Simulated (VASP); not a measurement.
# CuI (P4/nmm) in VASP: further runs

The runs below take CuI through single point, with PBE.

Program: VASP 6.6.1. These are calculated values, not measurements. Logs are shortened: lines on timing, memory, paths and dates and some standing lists are left out, and cuts for length are marked.

### 1 Starting point

It takes space group P4/nmm (No. 129, tetragonal). The conventional cell has a = 4.090 Å, b = 4.090 Å, c = 6.551 Å, α = 90.00°, β = 90.00°, γ = 90.00°. I (site symmetry 4mm) has 4 Cu at 2.65 Å as nearest neighbours. Around Cu (site symmetry -4m2) lie 4 I at 2.65 Å and 4 Cu at 2.89 Å.

Measurements of this composition are mostly on another form, of space group No. 216.

### 2 Single point, PBE

The input, INCAR:

```
SYSTEM = CuI
PREC     = Accurate       ! precision mode
ENCUT    = 400            ! plane-wave cutoff, eV
EDIFF    = 1E-6           ! SCF threshold, eV
ISMEAR   = 0              ! smearing method
SIGMA    = 0.05           ! smearing width, eV
LREAL    = .False.        ! projectors in reciprocal space
LASPH    = .True.         ! aspherical terms in the spheres
NELM     = 100            ! most SCF steps
ALGO     = Normal         ! electronic algorithm
ISIF     = 2              ! what is computed and relaxed
LWAVE    = .False.        ! write WAVECAR
LCHARG   = .False.        ! write CHGCAR
GGA      = PE             ! functional
NBANDS   = 26             ! bands
ADDGRID  = .False.
```

The input, KPOINTS:

```
Automatic mesh
0
Gamma
  5 5 3
  0 0 0
```

The input, POSCAR:

```
CuI
1.0
    4.0901961900      0.0000000000      0.0000000000
    0.0000000000      4.0901961900      0.0000000000
    0.0000000000      0.0000000000      6.5514580400
I Cu
2 2
Direct
    0.0121840000      0.4757450000      0.7465020000
    0.5096310000     -0.0232460000      0.2621510000
    0.0134950000     -0.0089700000     -0.0003610000
    0.4915550000      0.5177940000      0.0062190000
```

Potentials or basis: VASP PAW PBE potentials, release 64 (I, Cu).

Started as:

```
> cat potpaw_PBE.64/I/POTCAR potpaw_PBE.64/Cu/POTCAR > POTCAR
> mpirun -np 1 vasp_std > vasp.out
```

OUTCAR:

```text
SYSTEM = CuI
   PREC = Accurate
   ENCUT = 400
   EDIFF = 1E-6
   ISMEAR = 0
   LREAL = .False.
   LASPH = .True.
   NELM = 100
   ISIF = 2
   GGA = PE

 Found     38 irreducible k-points:

 Following reciprocal coordinates:
            Coordinates               Weight
  0.000000  0.000000  0.000000      1.000000
  0.200000  0.000000  0.000000      2.000000
  0.000000  0.200000  0.000000      2.000000
  0.400000  0.000000  0.000000      2.000000
  0.000000  0.400000  0.000000      2.000000
  0.200000  0.200000  0.000000      2.000000
   k-points           NKPTS =     38   k-points in BZ     NKDIM =     38   number of bands    NBANDS=     26
   number of dos      NEDOS =    301   number of ions     NIONS =      4
   total plane-waves  NPLWV =  37632
   dimension x,y,z NGX =    28 NGY =   28 NGZ =   48
   dimension x,y,z NGXF=    56 NGYF=   56 NGZF=   96
   ions per type =               2   2
   NGX,Y,Z   is equivalent  to a cutoff of  11.38, 11.38, 12.18 a.u.
   NGXF,Y,Z  is equivalent  to a cutoff of  22.76, 22.76, 24.36 a.u.
 SYSTEM =  CuI
   PREC   = accura    normal or accurate (medium, high low for compatibility)
   ISTART =      0    job   : 0-new  1-cont  2-samecut
   ICHARG =      2    charge: 1-file 2-atom 10-const
   ISPIN  =      1    spin polarized calculation?
   LNONCOLLINEAR =      F non collinear calculations
   LSORBIT =      F    spin-orbit coupling
   LASPH  =      T    aspherical Exc in radial PAW
   ENCUT  =  400.0 eV  29.40 Ry    5.42 a.u.   6.67  6.67 10.68*2*pi/ulx,y,z
   NELM   =    100;   NELMIN=  2; NELMDL= -5     # of ELM steps
   EDIFF  = 0.1E-05   stopping-criterion for ELM
   LREAL  =      F    real-space projection
   EDIFFG = 0.1E-04   stopping-criterion for IOM
   NSW    =      0    number of steps for IOM
   IBRION =     -1    ionic relax: 0-MD 1-quasi-New 2-CG
   NFREE  =      0    steps in history (QN), initial steepest desc. (CG)
   ISIF   =      2    stress and relaxation
   ISYM   =      2    0-nonsym 1-usesym 2-fastsym
   POTIM  = 0.5000    time-step for ionic-motion
   TEBEG  =    0.0;   TEEND  =   0.0 temperature during run
   PSTRESS=    0.0 pullay stress
   NELECT =      36.0000    total number of electrons
   NUPDOWN=      -1.0000    fix difference up-down
   EMIN   =  10.00;   EMAX   =-10.00  energy-range for DOS
   EFERMI =   0.00;   METHOD = LEGACY
   ISMEAR =     0;   SIGMA  =   0.05  broadening in eV -4-tet -1-fermi 0-gaus
   EFERMI_NEDOS =   21; number of points for ismear=-14 and -15
   IALGO  =     38    algorithm
   IMIX   =      4    mixing-type and parameters
     AMIX     =   0.40;   BMIX     =  1.00
     AMIX_MAG =   1.60;   BMIX_MAG =  1.00
  volume/ion in A,a.u.               =      27.40       184.91
  Fermi-wavevector in a.u.,A,eV,Ry     =   1.129536  2.134514 17.359028  1.275853
  Thomas-Fermi vector in A             =   2.266230
   LORBIT       =      0    0 simple, 1 ext, 2 COOP (PROOUT), +10 PAW based schemes
   GGA     = PE    functional components
   LHFCALC =     F    Hartree Fock is set to
   AEXX    =    0.0000 exact exchange contribution
   IVDW    =     0    specifies the selected vdW correction
   LEPSILON=     F    determine dielectric tensor
   LRPA    =     F    only Hartree local field effects (RPA)
 non-spin polarized calculation
 Gauss-broadening in eV      SIGMA  =   0.05
  energy-cutoff  :      400.00
  volume of cell :      109.60
 maximum number of plane-waves:      2015
   NGX = 13   NGY = 13   NGZ = 21

 number of electron      36.0000002 magnetization

 Free energy of the ion-electron system (eV)
  ---------------------------------------------------
  ext. energy  EPLUGINS =         0.00000000
  ---------------------------------------------------
  free energy    TOTEN  =       -11.04477534 eV

  energy without entropy =      -11.04477534  energy(sigma->0) =      -11.04477534

 E-fermi :   4.6034     XC(G=0):  -8.9798

 val. band max:        4.3959538596   @ k =   0.0000   0.0000   0.0000
 cond. band min:       6.0605977114   @ k =   0.0000   0.0000   0.0000
 fundamental gap:      1.6646438518
 Fermi energy:         4.6033754794

 k-point     1 :       0.0000    0.0000    0.0000
  band No.  band energies     occupation
      1      -9.4810      2.00000
      2      -8.7967      2.00000
      3      -1.3654      2.00000
      4       0.6230      2.00000
      5       0.8359      2.00000
      6       0.8834      2.00000
      7       1.0993      2.00000
      8       1.2147      2.00000
      9       1.7946      2.00000
     10       2.4437      2.00000
     11       2.5874      2.00000
     12       2.9009      2.00000
     13       3.0284      2.00000
     14       3.0881      2.00000
     15       3.2515      2.00000
     16       3.6202      2.00000
     17       4.3706      2.00000
     18       4.3960      2.00000
     19       6.0606      0.00000
     20       7.4568      0.00000
     21       7.7484      0.00000
     22       9.3960      0.00000
     23       9.4915      0.00000
     24       9.5140      0.00000
     25      12.8235      0.00000
     26      13.1402      0.00000

 k-point     2 :       0.2000    0.0000    0.0000
  band No.  band energies     occupation
      1      -9.3390      2.00000
      2      -8.7668      2.00000
      3      -1.1223      2.00000
      4       0.3723      2.00000
      5       0.4275      2.00000
      6       0.7479      2.00000
      7       0.8890      2.00000
      8       1.1187      2.00000
      9       1.8888      2.00000
     10       2.4380      2.00000
     11       2.5038      2.00000
     12       2.7367      2.00000
     13       2.8041      2.00000
     14       2.9190      2.00000
     15       3.4211      2.00000
     16       3.6523      2.00000
     17       3.7216      2.00000
     18       4.3245      2.00000
     19       6.9689      0.00000
     20       7.6595      0.00000
     21       8.3372      0.00000
     22       9.7426      0.00000
     23       9.9908      0.00000
     24      10.1888      0.00000
     25      12.1390      0.00000
     26      12.8456      0.00000

 k-point     3 :       0.0000    0.2000    0.0000
  band No.  band energies     occupation
      1      -9.3378      2.00000
      2      -8.7655      2.00000
      3      -1.1215      2.00000
      4       0.3221      2.00000
      5       0.3935      2.00000
      6       0.7456      2.00000
      7       0.9193      2.00000
      8       1.2003      2.00000
      9       1.9069      2.00000
     10       2.4232      2.00000
     11       2.5233      2.00000
     12       2.7091      2.00000
     13       2.8124      2.00000
     14       2.9090      2.00000
     15       3.3845      2.00000
     16       3.6248      2.00000
     17       3.7204      2.00000
     18       4.3304      2.00000
     19       6.9549      0.00000
     20       7.7220      0.00000
     21       8.3738      0.00000
     22       9.7136      0.00000
     23       9.9376      0.00000
     24      10.2402      0.00000
     25      12.1348      0.00000
     26      12.8130      0.00000

 k-point     4 :       0.4000    0.0000    0.0000
  band No.  band energies     occupation
      1      -9.0226      2.00000
      2      -8.7879      2.00000
      3      -0.7183      2.00000
      4      -0.5305      2.00000
      5      -0.0345      2.00000
      6       0.4917      2.00000
      7       0.9771      2.00000
      8       1.1041      2.00000
      9       2.1509      2.00000
     10       2.3813      2.00000
     11       2.4378      2.00000
     12       2.5239      2.00000
     13       2.6059      2.00000
     14       2.6531      2.00000
     15       3.3224      2.00000
     16       3.3866      2.00000
     17       3.7692      2.00000
     18       4.1251      2.00000
     19       7.8930      0.00000
     20       7.9329      0.00000
     21       8.8148      0.00000
     22       9.8792      0.00000
     23      10.5252      0.00000
     24      10.8719      0.00000
     25      11.2471      0.00000
     26      11.4891      0.00000

 k-point     5 :       0.0000    0.4000    0.0000
  band No.  band energies     occupation
      1      -9.0188      2.00000
      2      -8.7847      2.00000
      3      -0.7521      2.00000
      4      -0.5701      2.00000
      5      -0.0286      2.00000
      6       0.5252      2.00000
      7       1.0065      2.00000
      8       1.1482      2.00000
      9       2.1950      2.00000
     10       2.3543      2.00000
     11       2.3974      2.00000
     12       2.5316      2.00000
     13       2.5977      2.00000
     14       2.6465      2.00000
     15       3.3067      2.00000
     16       3.3802      2.00000
     17       3.7201      2.00000
     18       4.1082      2.00000
     19       7.8743      0.00000
     20       7.9713      0.00000
     21       8.9167      0.00000
     22       9.9702      0.00000
     23      10.4572      0.00000
     24      10.8599      0.00000
     25      11.2514      0.00000
     26      11.4221      0.00000

 k-point     6 :       0.2000    0.2000    0.0000
  band No.  band energies     occupation
      1      -9.2038      2.00000
      2      -8.7261      2.00000
      3      -0.9042      2.00000
      4       0.1618      2.00000
      5       0.1911      2.00000
      6       0.6395      2.00000
      7       0.8438      2.00000
      8       0.9510      2.00000
      9       1.9669      2.00000
     10       2.3980      2.00000
     11       2.4143      2.00000
     12       2.5480      2.00000
     13       2.7216      2.00000
     14       2.8097      2.00000
     15       3.3457      2.00000
     16       3.6291      2.00000
     17       3.6754      2.00000
     18       3.7392      2.00000
     19       7.6761      0.00000
     20       7.7851      0.00000
     21       8.9008      0.00000
     22      10.1512      0.00000
     23      10.2675      0.00000
     24      10.3603      0.00000
     25      11.0919      0.00000
     26      12.0531      0.00000

 [... further k-points ...]

------------------------ aborting loop because EDIFF is reached ----------------------------------------

  FORCE on cell =-STRESS in cart. coord.  units (eV):
  Direction    XX          YY          ZZ          XY          YZ          ZX
  --------------------------------------------------------------------------------------
  -------------------------------------------------------------------------------------
  Total        0.5889625      1.1492847      1.0824501      0.0139666      0.4665617      0.4087598
  in kB        8.6093826     16.8001041     15.8231237      0.2041620      6.8201417      5.9752012
  external PRESSURE =      13.7442035 kB  Pullay stress =       0.0000000 kB

 VOLUME and BASIS-vectors are now :
 -----------------------------------------------------------------------------
  energy-cutoff  :      400.00
  volume of cell :      109.60
      direct lattice vectors                 reciprocal lattice vectors
     4.090196190  0.000000000  0.000000000     0.244487050  0.000000000  0.000000000
     0.000000000  4.090196190  0.000000000     0.000000000  0.244487050  0.000000000
     0.000000000  0.000000000  6.551458040     0.000000000  0.000000000  0.152637778

 POSITION                                       TOTAL-FORCE (eV/Angst)
 -----------------------------------------------------------------------------------
      0.04983      1.94589      4.89068        -0.159849      0.046035     -0.188208
      2.08449      3.99512      1.71747         0.089363      0.328199      0.230389
      0.05520      4.05351      6.54909        -0.050541     -0.080894      0.107486
      2.01056      2.11788      0.04074         0.121027     -0.293340     -0.149667
 -----------------------------------------------------------------------------------
    total drift:                               -0.002244     -0.000272     -0.000604

  FREE ENERGIE OF THE ION-ELECTRON SYSTEM (eV)
  ---------------------------------------------------
  free  energy   TOTEN  =       -11.0447753425 eV

  energy  without entropy=      -11.0447753425  energy(sigma->0) =      -11.04477534
```

It took 40 s on 1 thread of AMD EPYC 9R45 (Zen 5), shared host; peak memory 0.19 GiB.

These settings aren't checked as converged: the numbers below hold their error.

What came out:

* Free energy: -11.0448 eV
* Pressure: 1.4 GPa
* Largest force: 0.411 eV/Å
* Band gap on the k mesh: 1.66 eV, direct

Caveat: spin-orbit coupling is left out, which moves the levels of the heavy elements.

### 3 Single point, PBE

INCAR, as its differences from that of step 2:

```diff
@@ -2,3 +2,3 @@
 PREC     = Accurate       ! precision mode
-ENCUT    = 400            ! plane-wave cutoff, eV
+ENCUT    = 460            ! plane-wave cutoff, eV
 EDIFF    = 1E-6           ! SCF threshold, eV
```

KPOINTS is that of step 2.

The input, POSCAR:

```
CuI
1.0
    4.0901961900      0.0000000000      0.0000000000
    0.0000000000      4.0901961900      0.0000000000
    0.0000000000      0.0000000000      6.5514580400
I Cu
2 2
Direct
    0.0000000000      0.5000000000      0.7430343600
    0.5000000000      0.0000000000      0.2569656400
    0.0000000000      0.0000000000      0.0000000000
    0.5000000000      0.5000000000      0.0000000000
```

Potentials or basis: VASP PAW PBE potentials, release 64 (I, Cu).

Started as:

```
> cat potpaw_PBE.64/I/POTCAR potpaw_PBE.64/Cu/POTCAR > POTCAR
> mpirun -np 1 vasp_std > vasp.out
```

It took 19 s on 1 thread of AMD EPYC 9R45 (Zen 5), shared host; peak memory 0.17 GiB.

The run converged, but some of its settings lie outside the range that counts as converged, so its numbers aren't taken as properties of the crystal.

Results:

| Property | Result |
| --- | --- |
| Free energy | -11.0750 eV |
| Pressure | 1.4 GPa |
| Largest force | 0.159 eV/Å |
| Band gap on the k mesh | 1.62 eV, direct |

Caveat: spin-orbit coupling is left out, which moves the levels of the heavy elements; this functional lacks dispersion, which binds the layers, so the pressure and a relaxed spacing across them are unreliable.
